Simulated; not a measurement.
## Ta2Si (I4/mcm), random displacements

These are results of DFT PBEsol, scalar-relativistic, plane waves, PAW, not measurements. Settings: plane waves to 420 eV, k-mesh 12×12×12 (Γ-centred), Gaussian smearing 0.15 eV. Spin–orbit coupling is left out, which can shift energies with elements as heavy as these. No spin polarisation. Energies are free energies at this smearing, counted from the undisturbed cell; pressure is positive in compression.

The undisturbed cell (relaxed at this level; it needn't be the usual structure):

```
Ta Si
1.0
    -3.06838    3.06838    2.51990
     3.06838   -3.06838    2.51990
     3.06838    3.06838   -2.51990
Ta Si
4 2
Direct
  0.66307 0.83693 0.50000
  0.83693 0.33693 0.17387
  0.33693 0.16307 0.50000
  0.16307 0.66307 0.82613
  0.25000 0.25000 0.00000
  0.75000 0.75000 0.00000
```

The atoms are displaced (Å, in the unstrained cell):

```csv
atom,ux,uy,uz
Ta1,-0.056,-0.410,-0.082
Ta2,0.028,0.004,0.224
Ta3,0.222,-0.162,-0.140
Ta4,-0.145,0.097,-0.092
Si5,-0.103,0.186,-0.064
Si6,0.053,0.286,0.154
```

Strain (Voigt, engineering shear): (-0.0153, 0.0184, 0.0111, 0.0032, -0.0104, -0.0354).

(1) What are the energy change, the stress and the forces?

Answers

(1) ΔE = 547.1 meV/atom; stress (xx, yy, zz, yz, xz, xy; compression positive) (15.51, 9.19, 9.83, -0.60, 2.59, 10.22) GPa.
```csv
atom,Fx (eV/Å),Fy,Fz
Ta1,2.66,3.00,0.77
Ta2,-0.81,0.87,-3.46
Ta3,0.97,4.84,3.57
Ta4,0.35,-0.41,1.25
Si5,-0.46,-1.15,0.03
Si6,-2.71,-7.13,-2.16
```

Cost: 1 run of about 1.8 core-minutes, on AMD EPYC 9R45 (Zen 5) (shared hosts).